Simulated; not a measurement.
# How much do the gradients of Sr3B2S6 depend on the method?

Cell: an entry of the Crystallography Open Database (COD), its atoms then relaxed with PBE in this cell.

Space group C2/c (No. 15); a = 10.1870, b = 6.6100, c = 15.4110 Å, β = 102.24°.

| site | Wyckoff | site symmetry | x | y | z |
| --- | --- | --- | --- | --- | --- |
| Sr1 | 8f | 1 | 0.3373 | 0.0142 | 0.4132 |
| Sr5 | 4e | 2 | 0.5000 | 0.5194 | 0.2500 |
| B | 8f | 1 | 0.6385 | 0.1033 | 0.3650 |
| S11 | 8f | 1 | 0.5744 | 0.2989 | 0.4301 |
| S15 | 8f | 1 | 0.6105 | 0.8403 | 0.3929 |
| S19 | 8f | 1 | 0.7225 | 0.1938 | 0.2796 |

One atom of each set is listed; the run and its k-mesh use a cell of 22 atoms with edges of 6.07, 6.07, 15.41 Å.

First run. All values are calculated (DFT, PBE, plane waves and PAW, scalar-relativistic, 420 eV cutoff, Γ-centred 5×5×2 k-points, Fermi–Dirac smearing 0.02 eV), not measured.

```json
{"site": "Sr1", "V_zz (10²¹ V/m²)": "-2.21", "η": "0.71"}
{"site": "Sr5", "V_zz (10²¹ V/m²)": "0.68", "η": "0.51"}
{"site": "B", "V_zz (10²¹ V/m²)": "2.45", "η": "0.05"}
{"site": "S11", "V_zz (10²¹ V/m²)": "7.58", "η": "0.93"}
{"site": "S15", "V_zz (10²¹ V/m²)": "8.18", "η": "0.95"}
{"site": "S19", "V_zz (10²¹ V/m²)": "-9.06", "η": "0.82"}
```

Second run. The same atoms and settings, except that the functional is r2SCAN and the cutoff is 500 eV.

(1) Given the first result, estimate the second.

Answers

(1) 

```
site   V_zz     η  change of V_zz
 Sr1  -2.21  0.75            0.00
 Sr5   0.59  0.22           -0.09
   B   2.57  0.05           +0.12
 S11   8.07  0.92           +0.49
 S15   8.43  0.96           +0.25
 S19  -9.37  0.83           -0.31
```

The largest change of V_zz is on S11, from 7.58 to 8.07. In per cent, |V_zz| changes by -13 to 0 on Sr, +5 on B, +3 to +6 on S (all sites that start above 0.5). Where |V_zz| stays above 0.1, η moves most on Sr5, from 0.51 to 0.22.

Without spin–orbit coupling (the program notes it for Sr) the gradients can shift by some per cent, and by up to a factor of two, as the program warns.

Cost: of two timed runs behind this (inputs of 22 atoms), the shorter needed 1.9 min of wall time and the longer 2.5 min, on one thread of AMD EPYC 7R13 (Zen 3). Launch command: `dft run input.yaml --threads 1 --pin off --max-ram 3072MiB --backend cpu --events-out ev --progress --plain --runs-dir out`. The hosts were shared, so the times are rough. The program was a development build.
